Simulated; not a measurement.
# MnSe under changes of volume

One of the cells (24.642 Å³/atom); the others are scaled copies at fixed shape and fractional positions:

```
Se Mn
1.0
     0.00000    2.91000    2.91000
     2.91000    0.00000    2.91000
     2.91000    2.91000    0.00000
Se Mn
1 1
Direct
  0.75000 0.75000 0.75000
  0.00000 0.00000 0.00000
```

| Quantity | Value |
| --- | --- |
| Program | unnamed code |
| Functional | RPBE |
| Dispersion | D3(BJ) |
| Potentials or basis | all-electron LAPW, inner shells corrected to Dirac's equation |
| Cutoff | 309 eV (chosen from the basis error) |
| Basis error allowed | 0.0005 eV/atom |
| k mesh | 8 × 8 × 8 |
| Occupations | gaussian, width 0.15 eV |
| Spin | collinear spin, ferromagnetic start |
| Starting moments | [0.0, 4.0] μB |
| Hubbard terms | Mn d U = 1 eV |

```tsv
volume (Å³/atom)	energy over the lowest point (meV/atom)	pressure (GPa)	moment (μB per cell)
23.164	0.00	-3.2	4.80
23.656	?	?	?
24.149	23.24	-4.7	4.89
24.642	38.51	-5.4	4.92
25.135	55.53	-6.0	4.95
25.628	74.42	-6.6	4.98
26.121	95.41	-7.3	4.99
```

**Question.** What does the run at 23.656 Å³/atom give?

**Answer.** Energy over the lowest point 10.31 meV/atom; pressure -3.9 GPa; moment 4.85 μB per cell.

Worked out: A Birch-Murnaghan fit of order 3 (a polynomial in V^(-2/3)) to the other rows has no minimum within the range. It gives 10.48 meV/atom at 23.656 Å³/atom, against the run's 10.31, and -dE/dV = -3.8 GPa, against -3.9. A parabola through the other rows of the moment, of slope 0.0891 μB per Å³/atom there, gives 4.85 μB, against the run's 4.85.

Energies are extrapolated to zero smearing.

Caveats: the magnetic state may not be the lowest; U is the effective U less J, on atomic orbitals that reach past the spheres; a cell with one magnetic atom can't hold antiferromagnetic order, which such compounds often take; pairwise dispersion overbinds metals, which lowers pressure and volume (some runs).

Cost: 7 timed runs behind this (RPBE+D3(BJ)+U single point; inputs of 2 atoms) took 28 to 33 s of wall time each (median 31 s), on 2 threads of Arm Neoverse V2. Launch command: `dft run input.yaml --threads 2 --pin off --max-ram 6144MiB --backend cpu --events-out ev --progress --plain --runs-dir out`. The hosts were shared, so the times are rough. The program was a development build.
